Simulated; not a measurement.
Ru in its lowest state found on the top face of a (111) slab of CoSi2 (Fm-3m (No. 225)), 9 planes, outer planes Si (top) and Si (bottom); 1 a cell of 12.22 Å², its atoms last:

```
CELL_PARAMETERS angstrom
3.75651 0.00000 0.00000
-1.87826 3.25323 0.00000
0.00000 0.00000 26.66794
ATOMIC_POSITIONS crystal
Si 0.00000 0.00000 0.31873
Co 0.66667 0.33333 0.34749
Si 0.33333 0.66667 0.37624
Si 0.66667 0.33333 0.43375
Co 0.33333 0.66667 0.46264
Si 0.00000 0.00000 0.49307
Si 0.33333 0.66667 0.54858
Co 0.00000 0.00000 0.57892
Si 0.66667 0.33333 0.63128
Ru 0.00000 0.00000 0.66655
```

All numbers below come from DFT PBEsol, scalar-relativistic, plane waves, PAW. Plane waves to 420 eV, a k mesh through Γ of 9×9×1 on the computed 10-atom cell and Gaussian smearing (0.10 eV); collinear spin from starting moments 0 0 0 0 0 0 0 0 0 4 μB. The cell repeats along c with a dipole correction in the vacuum.

The clean top face has a work function of 5.22 eV. Adsorption changes the slab's dipole along +c by Δp = +0.0873 e·Å a cell (+0.42 D an adsorbate).

Task: What change of work function does the Helmholtz equation give?

Result: A sheet of dipoles makes a step in an electron's potential energy of −e·Δp/(ε0·A), and e/ε0 = 180.95 eV·Å for Δp in e·Å: −180.95 × (0.0873)/12.22 = -1.29 eV. This is the change of φ(top) − φ(bottom). If the bottom face is unmoved, φ(top) becomes 3.93 eV.

Task: How does that compare with the calculation?

Result: φ(top) changes by -1.39 eV and φ(bottom) by -0.10 eV, so their difference changes by -1.29 eV. The slab is thin enough for the adsorbate to shift the Fermi level against the bottom face too.

Task: What does the sign say about the electrons?

Result: The change of dipole points out of the surface, so the work function falls. Electrons move towards the slab, or their spill-out is pushed back. Δp also holds the adsorbate's own dipole and the moves of the surface atoms, so it isn't a charge transfer alone.

Spin polarisation was left out for CoSi2 (a zero moment there is imposed), and a magnetic state may lie lower.

Wall-clock times, where recorded: PBEsol cell relaxation (3 atoms), 44 s on one thread; PBEsol single point, 4.3 min on one thread; PBEsol relaxation (4 runs, 9 to 10 atoms), 11 s to 23 min each on 2 threads. They ran on various AMD EPYC and Arm Neoverse processors (where recorded). Launch command of the longest: `dft run input.yaml --threads 2 --pin off --max-ram 5120MiB --backend cpu --events-out ev --progress --plain --runs-dir out`. Each time covers all that its run computed. Some hosts were shared, so the times are rough. The program was a development build.
